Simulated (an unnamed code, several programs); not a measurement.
A 12-atom cell of LaNbO4 started from a crystallographic database, relaxed with PBE in the unnamed code (plane waves, PAW): the symmetry is I4_1/a (No. 88, tetragonal); conventional cell a = 5.432 Å, c = 11.741 Å, 14.43 Å³ an atom. La has 8 O at 2.52–2.53 Å; Nb has 4 O at 1.88 Å; O has 1 Nb at 1.88 Å and 2 La at 2.52–2.53 Å. The cell was then scaled with its shape and fractional coordinates held, which makes it stiffer than a relaxed compression. Spin-unpolarised throughout; all numbers are computed.

```csv
V (Å³/atom),E (meV/atom)
13.568,30.91
14.001,7.32
14.434,0.00
15.300,24.98
```

(1) Pass a cubic E = c₀ + c₁u + c₂u² + c₃u³, with u = V − 14.326 Å³, through these points.

(2) Where is the minimum, and what bulk modulus follows?

(3) Predict the energy and the pressure at the withheld volume, 14.867 Å³.

Results:

(1) c₀ = 0.43, c₁ = -8.100, c₂ = 38.790, c₃ = -4.7167 (meV and Å³).

(2) dE/du = 0 at u = +0.106, so V₀ = 14.43 Å³. B = V₀ d²E/dV² = 14.43 × (2c₂ + 6c₃u) = 14.43 × 74.567 = 1076 meV/Å³, and 1 meV/Å³ is 0.16022 GPa: 172 GPa. A third-order Birch-Murnaghan fit to all five points gives 14.43 Å³ and 171 GPa.

(3) With u = +0.541: E ≈ 6.65 meV and P = −dE/dV ≈ -4.76 GPa. The run gives 6.61 meV and, from its stress, -4.74 GPa.

Run times: 5 of the runs behind this (PBE single point; inputs of 12 atoms) took 8.7 to 10 s of wall time each (median 9.2 s), on 2 threads of Arm Neoverse V2. Launch command: `dft run input.yaml --threads 2 --pin off --max-ram 3686MiB --backend cpu --events-out ev --progress --plain --runs-dir out`. The hosts were shared with other jobs. The unnamed code was a development build.
